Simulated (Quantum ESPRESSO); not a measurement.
Runs of Quantum ESPRESSO 7.5 on HgS. The structure is cubic, space group F-43m (No. 216). The conventional cell has a = 5.852 Å, b = 5.852 Å, c = 5.852 Å, α = 90.00°, β = 90.00°, γ = 90.00°. Around Hg (site symmetry -43m) lie 4 S at 2.53 Å. S (site symmetry -43m) is surrounded by 4 Hg at 2.53 Å. Measurements of this composition are mostly on another form, of space group No. 152.

```tsv
potentials or basis	spin	cutoff (eV)	gap on the mesh (eV)	pressure (GPa)
SG15 PBE 1.2	off	898	none	4.3
SPMS 1.0 PBE	off	803	none	4.1
JTH 2.0 PBE	off	612	none	(b)
PseudoDojo 0.4.1 SR PBE standard	off	898	none	4.1
PseudoDojo 0.4 FR PBE standard	SOC, no magnetisation	898	0.11	3.5
GBRV 1.5 PBE	off	612	none	4.5
PseudoDojo 0.5 SR PBE stringent	off	1225	none	4.2
PseudoDojo 0.5 SR PBE standard	off	1225	none	4.2
PseudoDojo 0.4 SR PBE stringent	off	1225	none	4.2
SSSP 1.3 efficiency PBE	off	816	none	(a)
```

Alike in all rows: task band structure; level PBE; cell as given; k mesh 8 × 8 × 8; smearing fermi-dirac 0.05 eV.

Problem. Fill in the values left out.

Solution. (a) 4.0; (b) 4.4.

Caveats: spin-orbit coupling is left out, which moves the levels of the heavy elements (some runs); the cutoff is low for these files, which shifts pressure and relaxed volume (some runs); some levels on the path didn't converge (some runs).

A k mesh can miss the band edges, and rows without SOC leave out spin-orbit coupling on Hg.

A gap of «none» marks a metal or a gap under the smearing width.

The runs don't all hold the same shells in valence.

Wall-clock times with 2 atoms in the input: PBE band structure (9 runs), 43 s to 1.7 min each; PBE band structure with spin-orbit coupling, 6.7 min. They ran on one thread of Arm Neoverse V2. The times give a sense of scale, and aren't a controlled comparison. The hosts were shared, so the times are rough.
